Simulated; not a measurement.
Fe₂B

Computed with an electronic-structure code (plane waves, PAW, 500 eV cutoff): r²SCAN, scalar-relativistic, collinear spin, Γ-centred 10×10×10 mesh, 0.05 eV Gaussian smearing. The datasets are the program's generated set soft_2.

```
Fe B
1.0
    -2.54707    2.54707    2.11557
     2.54707   -2.54707    2.11557
     2.54707    2.54707   -2.11557
Fe B
4 2
Direct
  0.66791 0.16791 0.83582
  0.16791 0.33209 0.50000
  0.33209 0.83209 0.16418
  0.83209 0.66791 0.50000
  0.25000 0.25000 0.00000
  0.75000 0.75000 0.00000
```

The chain of runs began from a cell as deposited in COD, expanded in volume.

Magnetic state: ferromagnetic, site spin moments Fe 2.45; B -0.18 μB.

The run above is the reference. The same cell was run again with other input settings; several of them aren't fit for production, so the rows show the settings' effect and aren't properties of the material.

```tsv
keys changed	outcome	ΔE (meV/atom)	P (GPa)	gap on the mesh (eV)	cell moment (μB)	largest force component (eV/Å)	SCF iterations	rough core-seconds	new warnings
none (reference)	converged	0.0	0.1	metal	9.29	0.009	–	–	–
scf.occupations.method: "gaussian" → "methfessel_paxton"; scf.occupations.width: 0.05 → 0.005	converged	0.0	0.1	metal	9.30	0.000	16	220	–
basis.xc_grid: 2	converged	0.0	0.1	metal	9.29	0.009	18	250	–
scf.mixing.preconditioner: "resta"	converged	0.0	0.1	metal	9.29	0.009	16	250	–
```

These changes also left energy (to 0.1 meV/atom), pressure, gap, moment and forces as in the reference: scf.mixing.preconditioner: "kerker_dos" | accuracy: "low".

ΔE is the energy with the smearing extrapolated to zero. It is left out where the change alters the Hamiltonian or the spin treatment. The varied runs start from atomic densities (corrected by the program's trained start where that serves), with the default search for lower states unless a row changes it, while the reference went on from a saved state, so a magnet may end in another state whatever the setting.

(1) What happens with these changes: scf.eigensolver.kind: "davidson"; basis.precision: "f64"; scf.mixing.algorithm: "msr1"; scf.mixing.beta: 0.5; scf.mixing.ndim: 2; basis.ecutwfc: 500 → "25.7 Ry"?

(2) What happens with these changes: hamiltonian.xc: "r2scan" → "pbesol"?

Answers:

(1) outcome converged, ΔE (meV/atom) 24.2, P (GPa) 0.5, gap on the mesh (eV) metal, cell moment (μB) 9.29, largest force component (eV/Å) 0.017, SCF iterations 16, rough core-seconds 170, new warnings cutoff below recommended.

(2) outcome converged, P (GPa) -13.3, gap on the mesh (eV) metal, cell moment (μB) 7.37, largest force component (eV/Å) 0.094, SCF iterations 12, rough core-seconds 120.

1 further run (cut off, refused for memory, with changed atoms or starts, or in doubt) is left out.

Of the reference: The run wasn't fully tested for a lower electronic state. Site moments are of spin, integrated over atomic spheres. The moments were started parallel, and the real magnetic order may be another.

Hardware used for the timed runs behind this: 4 threads of Arm Neoverse N1. The hosts were shared with other jobs. The program was a development build.
